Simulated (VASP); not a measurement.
Wanted: the native input for a VASP 6.6.1 run.

```yaml
Task: single point
Functional: PBE
Potentials_or_basis: VASP PAW PBE potentials, release 64 (Pb_d, Br, F)
Cutoff: 520 eV
k_mesh: 7 × 7 × 4
Occupations: fermi-dirac, width 0.05 eV
Spin: no spin polarisation
Further_INCAR_settings: ALGO = Normal; EDIFF = 1e-07; NBANDS = 37
```

The structure of PbBrF lies in POSCAR:

```
PbBrF
1.0
    4.1800000000      0.0000000000      0.0000000000
    0.0000000000      4.1800000000      0.0000000000
    0.0000000000      0.0000000000      7.5900000000
Pb Br F
2 2 2
Direct
    0.4957570000     -0.0022840000      0.8067880000
    0.0004110000      0.4991680000      0.1981520000
    0.5128470000     -0.0052680000      0.3462980000
    0.0074870000      0.4950020000      0.6555410000
   -0.0130690000      0.0056690000      0.0002470000
    0.5022840000      0.5003750000      0.0040320000
```

The cell isn't the ideal one: atoms moved at random, drawn with an rms of 0.05 Å.

The input as run:

INCAR

```
PREC     = Accurate       # precision mode
ENCUT    = 520            # plane-wave cutoff, eV
EDIFF    = 1E-7           # SCF threshold, eV
ISMEAR   = -1             # smearing method
SIGMA    = 0.05           # smearing width, eV
LREAL    = False          # projectors in reciprocal space
LASPH    = True           # aspherical terms in the spheres
NELM     = 80             # most SCF steps
ALGO     = Normal         # electronic algorithm
ISIF     = 2              # what is computed and relaxed
LWAVE    = False          # write WAVECAR
LCHARG   = False          # write CHGCAR
GGA      = PE             # functional
NBANDS   = 37             # bands
```

KPOINTS

```
Automatic mesh
0
Gamma
  7 7 4
```

Potentials or basis: VASP PAW PBE potentials, release 64 (Pb_d, Br, F).

The run is started by

```bash
$ cat potpaw_PBE.64/Pb_d/POTCAR potpaw_PBE.64/Br/POTCAR potpaw_PBE.64/F/POTCAR > POTCAR
$ mpirun -np 1 vasp_std > vasp.out
```

It gave:

```yaml
Pressure: 2.3 GPa
Largest_force: 0.273 eV/Å
Band_gap_on_the_k_mesh: 2.59 eV, direct
```

Caveat: spin-orbit coupling is left out, which as a rule narrows the gap of such compounds by several tenths of an eV; an odd mesh through Γ misses points on the zone boundary, where band edges often lie.

Wall time 3.1 min on 1 thread of Intel(R) Xeon(R) 6975P-C (Granite Rapids), on a shared host, peak memory 0.52 GiB.
